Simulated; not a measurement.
**Zn-67 NMR of the central transition in Zn3WN4**

Cell: a Materials Project structure (computed, not necessarily an observed phase).

Space group Pmn2_1 (No. 31); a = 6.5230, b = 5.6433, c = 5.3221 Å.

| site | Wyckoff | site symmetry | x | y | z |
| --- | --- | --- | --- | --- | --- |
| Zn1 | 4b | 1 | 0.2514 | 0.8325 | 0.7307 |
| Zn5 | 2a | m.. | 0.0000 | 0.3332 | 0.7297 |
| W | 2a | m.. | 0.0000 | 0.6702 | 0.2293 |
| N9 | 4b | 1 | 0.7629 | 0.8268 | 0.1132 |
| N13 | 2a | m.. | 0.0000 | 0.3565 | 0.1127 |
| N15 | 2a | m.. | 0.0000 | 0.6711 | 0.5798 |

One atom of each set is listed.

Method: Kohn–Sham DFT, r2SCAN, plane waves and PAW, scalar-relativistic, 500 eV cutoff, Γ-centred 5×5×5 k-points, Fermi–Dirac smearing 0.02 eV.

Zn-67 has I = 5/2 and Q = 122.0 mb (Pyykkö 2018); at 11.7 T its Larmor frequency is ν₀ = 31.2 MHz. Only the quadrupole interaction is simulated: positions count from each site's isotropic chemical shift, and shift anisotropy, dipolar and J coupling are left out.

(1) What does the Zn-67 spectrum (static powder) show for each site?

Answers

(1) 

```csv
site,first shell,C_Q (MHz),η,P_Q (MHz),δ_QIS (ppm),breadth (kHz)
Zn1,4 N at 2.02–2.04 Å; also 1 N at 3.29 Å,3.89,0.66,4.16,-106,24.2
Zn5,4 N at 2.03–2.07 Å; also 1 N at 3.29 Å,6.08,0.77,6.65,-272,62.8
```

δ_QIS = −(ν_Q²/30ν₀²)[I(I+1) − 3/4](1 + η²/3) × 10⁶ ppm with ν_Q = 3|C_Q|/[2I(2I−1)]; it falls as 1/B₀² in ppm, and the breadth as 1/B₀ in kHz.

With these PAW files V_zz is typically within 2 to 3 % of all-electron values, but misses above 10 % occur on Zn.

The run behind this (16 atoms in its input) needed 2.8 min on one thread of Arm Neoverse V1. The command was `dft run input.yaml --threads 1 --pin off --max-ram 2560MiB --backend cpu --events-out ev --progress --plain --runs-dir out`. The host was shared with other jobs. The program was a development build.
